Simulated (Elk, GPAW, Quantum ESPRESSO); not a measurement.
PbF2: 3 runs at one level of theory

```
Pb F
1.0
     0.00000    2.96366    2.96366
     2.96366    0.00000    2.96366
     2.96366    2.96366    0.00000
Pb F
1 2
Cartesian
  0.0000 0.0000 0.0000
  4.4455 4.4455 4.4455
  1.4818 1.4818 1.4818
```

Alike in all runs: task single point; functional PBE; k mesh 8 × 8 × 8; occupations fermi-dirac, width 0.05 eV; no spin polarisation; no spin-orbit coupling. Pressure is positive in compression and, in plane waves, holds the error of the finite cutoff.

```
                    program and potentials  plane-wave cutoff (eV)  notes  band gap (eV)  pressure (GPa)
                  Elk, all-electron APW+lo                       -      -           4.42               -
 Quantum ESPRESSO, SSSP 1.3 efficiency PBE                     748      -           4.41            2.70
GPAW, GPAW PAW data sets (gpaw-data 1.2.1)                     800      -           4.35            1.32
```

The band gap spans 4.35 (GPAW, GPAW PAW data sets (gpaw-data 1.2.1)) to 4.42 eV (Elk, all-electron APW+lo), with all-electron results at 4.42. The pressure spans 1.32 (GPAW, GPAW PAW data sets (gpaw-data 1.2.1)) to 2.70 GPa (Quantum ESPRESSO, SSSP 1.3 efficiency PBE). Spin-orbit coupling, left out here, moves the band edges of heavy atoms. The gap is indirect and read on the mesh alone.

The functional is the same throughout but for its coding, so the spread measures potentials, basis and numerics; runs on potential files found faulty are left out.

Wall-clock times with 3 atoms in the input: PBE single point in Quantum ESPRESSO, 36 s on one thread of Intel Xeon Platinum 8375C (Ice Lake). Each time covers all that its run computed. The hosts were shared with other jobs. The version of Quantum ESPRESSO was 7.5.
